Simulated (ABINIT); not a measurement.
Runs of ABINIT 10.8.3 (patched build) on YSb. Symmetry: Fm-3m, No. 225, cubic system. The conventional cell has a = 6.190 Å, b = 6.190 Å, c = 6.190 Å, α = 90.00°, β = 90.00°, γ = 90.00°. Around Sb (site symmetry m-3m) lie 6 Y at 3.10 Å. Y (site symmetry m-3m) is surrounded by 6 Sb at 3.10 Å. 

```csv
task,level,potentials or basis,spin,k mesh,cutoff (eV),fine-grid cutoff,mesh quality,gap on the mesh (eV),pressure (GPa),V0 of scaled cells (Å³/atom),B0 (GPa)
band structure,BLYP,JTH PAW PBE v2.0,off,8 × 8 × 8,435,870.764 eV,not flagged,none,(a),-,-
single point,PBEsol,JTH PAW PBE v2.0,off,3 × 3 × 3,435,870.764 eV,coarse,none,-2.0,-,-
band structure,WC,JTH PAW PBE v2.0,"SOC, no magnetisation",8 × 8 × 8,435,870.764 eV,not flagged,none,-2.1,-,-
equation of state,BP86,JTH PAW PBE v2.0,off,8 × 8 × 8,435,870.764 eV,not flagged,-,-,29.97,60
band structure,PBEsol,JTH PAW PBE v2.0 sp,off,8 × 8 × 8,544,1088.46 eV,not flagged,none,-2.1,-,-
band structure,r2SCAN,JTH PAW LDA v2.0,off,8 × 8 × 8,490,979.61 eV,not flagged,none,(b),-,-
equation of state,revPBE,JTH PAW PBE v2.0,off,8 × 8 × 8,435,870.764 eV,not flagged,-,-,30.47,57
```

Alike in all rows: cell as given; smearing fermi-dirac 0.05 eV.

Task: Fill in the values left out.

Result: (a) 3.5; (b) 1.7.

Caveats: some runs use coarse meshes; the PAW data sets were made with another functional, which shifts forces and pressure a little; spin-orbit coupling is left out, which moves the levels of the heavy elements (some runs); pressures at fixed basis lie under the slope of the energies (some runs); this set keeps more shells in the core, which shifts pressures and gaps (some runs).

A k mesh can miss the band edges, and rows without SOC leave out spin-orbit coupling on Sb, Y.

A gap of «none» marks a metal or a gap under the smearing width.

The runs don't all hold the same shells in valence.

Runs at the PBE level aren't shown here.

Wall time of the runs with 2 atoms in the input: PBEsol single point, 10 s; BLYP band structure, 69 s; PBEsol band structure, 86 s; revPBE equation of state, 2.1 min; BP86 equation of state, 2.3 min; r2SCAN band structure, 4.7 min; WC band structure with spin-orbit coupling, 5.7 min. They ran on one thread of Arm Neoverse V1. Launch command: `abinit run.abi > log 2>&1`. This isn't a like-for-like benchmark. The hosts were shared with other jobs.
